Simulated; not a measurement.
**SrHfO3: computed properties**

These are results of DFT PBE, scalar-relativistic, plane waves, PAW, not measurements.

Cutoff 420 eV; k points 6×6×6 on the computed 5-atom cell (Γ-centred); Gaussian smearing, width 0.02 eV; no spin polarisation.

The structure is relaxed at this level of theory with its symmetry kept. Whether it is the stable form of this composition wasn't checked.

```cif
data_structure
_symmetry_space_group_name_H-M 'P 1'
_symmetry_Int_Tables_number 1
_cell_length_a 4.1503
_cell_length_b 4.1503
_cell_length_c 4.1503
_cell_angle_alpha 90.000
_cell_angle_beta 90.000
_cell_angle_gamma 90.000
_cell_volume 71.49
loop_
_atom_site_label
_atom_site_type_symbol
_atom_site_fract_x
_atom_site_fract_y
_atom_site_fract_z
_atom_site_occupancy
Sr1 Sr 0.50000 0.50000 0.50000 1
Hf1 Hf 0.00000 0.00000 0.00000 1
O1 O 0.50000 0.00000 0.00000 1
O2 O 0.00000 0.50000 0.00000 1
O3 O 0.00000 0.00000 0.50000 1
```

- Space group: Pm-3m (No. 221)
- Volume per atom: 14.30 Å³
- Formation energy from the elements' standard states (uncorrected): -3.291 eV/atom
- Kohn–Sham band gap: 3.77 eV, indirect from R to Γ
- Löwdin character of the top 1 eV of the valence band: O 2p 95 %
- Löwdin character of the lowest 1 eV of the conduction band: Hf 5d 83 %, unprojected 10 %
- Electron masses at the edge by Cartesian direction of the standard setting (m_e; degenerate bands sorted by energy; no spin-orbit coupling): x: 2.1, 0.35, 0.35; y: 2.1, 0.35, 0.35; z: 2.1, 0.35, 0.35
- Hole masses at the edge by Cartesian direction of the standard setting (m_e; degenerate bands sorted by energy; no spin-orbit coupling): x: 13, 0.91, 0.91; y: 13, 0.91, 0.91; z: 13, 0.91, 0.91
- Bulk modulus: 159 GPa
- Its pressure derivative: 4.3
- Electronic dielectric constant xx, yy, zz of the standard setting (independent particles): 4.5, 4.5, 4.5
- Bader charges (e): Sr (1 in the cell) 1.61, Hf (1 in the cell) 2.59, O (3 in the cell) -1.40

Spin-orbit coupling is left out, which matters for the bands of heavy elements.

Symmetry holds off the tilts and polar distortions that many cubic perovskites undergo.

Timing: 15 of the runs behind this took 2.9 to 73 s of wall time each (median 4.9 s), on one thread of Intel Xeon Platinum 8259CL (Skylake/Cascade Lake), where recorded. Of these: PBE single point (8 runs), 3.2 to 73 s each; PBE cell relaxation, 32 s. Launch command of the longest: `dft run input.yaml --threads 1 --pin off --max-ram 2560MiB --backend cpu --events-out ev --progress --plain --runs-dir out`. The times give a sense of scale, and aren't a controlled comparison. Some hosts were shared with other jobs. The program was a development build.
